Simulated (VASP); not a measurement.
A run of VASP 6.6.1 is set up as follows.

File INCAR:

```
PREC = Accurate
ENCUT = 450
EDIFF = 1E-7
ISMEAR = 0
SIGMA = 0.02
LREAL = F
LASPH = T
NELM = 60
ALGO = Fast
ISIF = 2
LWAVE = F
LCHARG = F
GGA = PE
```

The input KPOINTS:

```
Automatic mesh
0
Gamma
  4 4 4
```

Contents of POSCAR:

```
LaH3
1.0
    0.0000000000      2.7864794500      2.7864794500
    2.7864794500      0.0000000000      2.7864794500
    2.7864794500      2.7864794500      0.0000000000
La H
1 3
Direct
    0.0000000000      0.0000000000      0.0000000000
    0.2500000000      0.2500000000      0.2500000000
    0.7500000000      0.7500000000      0.7500000000
    0.5000000000      0.5000000000      0.5000000000
```

Potentials or basis: VASP PAW PBE potentials, release 64 (La_GW, H_GW).

Command:

```console
$ cat potpaw_PBE.64/La_GW/POTCAR potpaw_PBE.64/H_GW/POTCAR > POTCAR
$ mpirun -np 1 vasp_std > vasp.out
```

Q: Estimate the band gap on the k mesh.

A: None (metal or under the smearing width).

Q: Estimate the pressure.

A: -1.0 GPa.

Caveat: the k mesh is coarse (spacing up to 0.49 Å⁻¹), so the values aren't converged. The run has no spin-orbit coupling, so splittings on La are missing.

Run time: the PBE single point behind this (4 atoms in its input) needed 26 s on one MPI rank of Intel Xeon Platinum 8375C (Ice Lake). The host was shared, so the time is rough.
